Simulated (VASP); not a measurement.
A run of VASP 6.6.1 is set up as follows.

File INCAR:

```
SYSTEM = Mg3Sb2
PREC = Accurate ; ENCUT = 600
EDIFF = 1E-6 ; ISMEAR = -1
SIGMA = 0.05 ; LREAL = .False.
LASPH = .True. ; NELM = 60
ALGO = Fast ; ISIF = 3
LWAVE = .False. ; LCHARG = .False.
GGA = B5 ; ALDAX = 1.0
AGGAX = 1.0 ; AGGAC = 1.0
ALDAC = 0.0 ; IVDW = 11
VDW_S6 = 1.0 ; VDW_S8 = 1.682
VDW_SR = 1.094 ; VDW_SR8 = 1.0
IBRION = 2 ; NSW = 40
EDIFFG = -0.01
```

The input KPOINTS:

```
Automatic mesh
0
Gamma
  7 7 4
  0 0 0
```

The input POSCAR:

```
Mg3Sb2
1.0
    4.5820000000      0.0000000000      0.0000000000
   -2.2910000000      3.9681284001      0.0000000000
    0.0000000000      0.0000000000      7.2440000000
Sb Mg
2 3
Direct
    0.6666666667      0.3333333333      0.7650000000
    0.3333333333      0.6666666667      0.2350000000
    0.0000000000      0.0000000000      0.0000000000
    0.6666666667      0.3333333333      0.3700000000
    0.3333333333      0.6666666667      0.6300000000
```

Potentials or basis: VASP PAW PBE potentials, release 64 (Sb, Mg).

Launch:

```bash
$ cat potpaw_PBE.64/Sb/POTCAR potpaw_PBE.64/Mg/POTCAR > POTCAR
$ mpirun -np 1 vasp_std > vasp.out
```

Task: Estimate the band gap on the k mesh.

Result: 0.40 eV, indirect (least direct gap 1.29 eV).

Task: Estimate the dispersion energy per atom.

Result: -0.480 eV.

Final structure:
```
CELL_PARAMETERS angstrom
4.55825 0.00000 0.00000
-2.27913 3.94756 0.00000
0.00000 0.00000 7.34296
ATOMIC_POSITIONS crystal
Sb 0.66667 0.33333 0.76874
Sb 0.33333 0.66667 0.23126
Mg 0.00000 0.00000 0.00000
Mg 0.66667 0.33333 0.36810
Mg 0.33333 0.66667 0.63190
```

Caveat: spin-orbit coupling is left out, which moves the levels of the heavy elements; an odd mesh through Γ misses points on the zone boundary, where band edges often lie. Zero-point motion and thermal expansion aren't in these numbers.

Timing: the BLYP+D3 cell relaxation behind this (5 atoms in its input) took 3.3 min of wall time on one MPI rank of Intel Xeon 6975P-C (Granite Rapids). The host was shared with other jobs, which can slow a run.
